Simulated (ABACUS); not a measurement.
BaGaGeH under changes of volume

One of the cells (21.108 Å³/atom); the others are scaled copies at fixed shape and fractional positions:

```
Ba Ge Ga H
1.0
     4.33440    0.00000    0.00000
    -2.16720    3.75370    0.00000
     0.00000    0.00000    5.18950
Ba Ge Ga H
1 1 1 1
Direct
  0.00000 0.00000 0.00000
  0.33333 0.66667 0.44370
  0.66667 0.33333 0.54320
  0.66667 0.33333 0.87300
```

| Quantity | Value |
| --- | --- |
| Program | ABACUS 3.10.1 |
| Functional | PBE |
| Potentials or basis | PseudoDojo NC SR 0.4.1 PBE standard |
| Cutoff | 1102 eV |
| Density cutoff | 4408 eV |
| Basis | plane waves |
| k mesh | 7 × 7 × 5 |
| Occupations | fermi-dirac, width 0.05 eV |
| Spin | no spin polarisation |

```csv
volume (Å³/atom),energy over the lowest point (meV/atom),pressure (GPa),gap on the mesh (eV),largest force (eV/Å)
19.842,30.43,5.4,0.73,0.326
20.264,?,?,?,?
20.686,9.19,2.7,0.61,0.225
21.108,3.43,1.6,0.53,0.183
21.531,0.46,0.6,0.46,0.142
21.953,0.00,-0.3,0.40,0.106
22.375,1.78,-1.1,0.35,0.072
```

What does the run at 20.264 Å³/atom give?

Energy over the lowest point 18.07 meV/atom; pressure 4.0 GPa; gap on the mesh 0.70 eV; largest force 0.273 eV/Å.

Worked out: A Birch-Murnaghan fit of order 3 (a polynomial in V^(-2/3)) to the other rows has its minimum at 21.82 Å³/atom with B0 = V·E''(V) = 45 GPa and B' = 4.7 at fixed shape and positions, which overstates the stiffness. It gives 18.07 meV/atom at 20.264 Å³/atom, against the run's 18.07, and -dE/dV = 4.0 GPa, against 4.0. A parabola through the other rows of the gap, of slope -3.27 eV per unit of ln V there, gives 0.66 eV, against the run's 0.70.

Energies are extrapolated to zero smearing.

Caveats: this release of the barium file is off; spin-orbit coupling is left out, which moves the levels of the heavy elements; an odd mesh through Γ misses points on the zone boundary, where band edges often lie.

Run times: 7 timed runs behind this (PBE equation of state; inputs of 4 atoms) took 17 to 18 s of wall time each (median 17 s), on 4 MPI ranks of AMD EPYC 7R43 (Zen 3). Launch command: `OMP_NUM_THREADS=1 mpirun -np 4 abacus > log`. The hosts were shared, so the times are rough.
